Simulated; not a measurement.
Defect calculation, host Te₂Mo

Method: DFT PBE+D3(BJ), scalar-relativistic, plane waves, PAW. Run with 420 eV cutoff, 3×3×2 k-mesh, shifted by half a step, Gaussian smearing of 0.01 eV, collinear spin.

Host crystal, relaxed:

```
Te Mo
1.0
     3.49697    0.00000    0.00000
    -1.74849    3.02847    0.00000
     0.00000    0.00000   13.70217
Te Mo
4 2
Direct
  0.33333 0.66667 0.11737
  0.66667 0.33333 0.61742
  0.66667 0.33333 0.88263
  0.33333 0.66667 0.38258
  0.33333 0.66667 0.75002
  0.66667 0.33333 0.24998
```

Supercell of 24 atoms, rows in host cell vectors: 0 -2 0; 2 2 0; 0 0 1. Atoms relax at the host's cell from a start displaced at random by 0.06 Å near the defect, so other minima may exist. The cell is small, so energies carry finite-size errors of tenths of an eV. The host's Kohn–Sham gap is 0.60 eV. Atoms are taken from and returned to the elements' standard states. Charged cells are corrected for image charges with the computed static dielectric tensor (mean 19.4) and aligned with the host's potential at far atoms (alignment terms reach 0.36 eV; the program doubts the alignment in some charges, where it is up to 0.36 eV). No band-filling term is added, and the Fermi level counts from the host's valence band top.

Spin-orbit coupling is left out, which matters for the bands and energies of heavy elements. Starting moments were lost in some runs.

The defect is an interstitial at (0.000, 0.000, 0.500) of the host cell.

```tsv
charge	E_f at the valence band top (eV)	over the neutral state (eV)	moment (μB)	largest move (Å)	atoms near the site
+1	0.97	-0.59	0.00	0.10	6 Te at 2.65 Å
0	1.56	0.00	0.56	0.12	6 Te at 2.65 Å
```

Among the charges computed the stable one is +1 at the valence band top, changing to 0 at 0.59 eV. In charge 0 the cell has partly filled bands: a level of the defect may be part filled, the carrier may sit in the host's bands, or levels may cross between the k points, so transitions that involve it are doubtful. Without the alignment that the program doubts, the level (+1/0) would lie at 0.95 eV, outside the gap, so these runs don't decide whether the defect changes charge there. Other sites of the defect weren't tried. Fractional moments come from partly filled bands of the small cell.

**Question.** Which element is it? Judge by the nearest distance in charge 0 and covalent radii.
A. Cu
B. H
C. C
D. Ta
E. Y

**Answer.** A. The nearest neighbour is Te at 2.65 Å, and the summed covalent radii with Te are 2.14 Å for C, 2.70 Å for Cu, 1.69 Å for H, 3.08 Å for Ta, 3.28 Å for Y, so Cu fits best. Bonds can miss such sums by a tenth of an ångström or more.

Wall-clock times, where recorded: PBE+D3(BJ) single point (24 atoms), 3.8 s on 4 threads of Intel Xeon 6975P-C (Granite Rapids); PBE+D3(BJ) relaxation (2 runs, 25 atoms), 6.8 to 10 min each on 4 threads of Intel Xeon Platinum 8259CL (Skylake/Cascade Lake). Launch command: `dft run input.yaml --threads 4 --pin off --max-ram 10240MiB --backend cpu --events-out ev --progress --plain --runs-dir out`. Each time covers all that its run computed. The machines were shared with other jobs. The program was a development build.
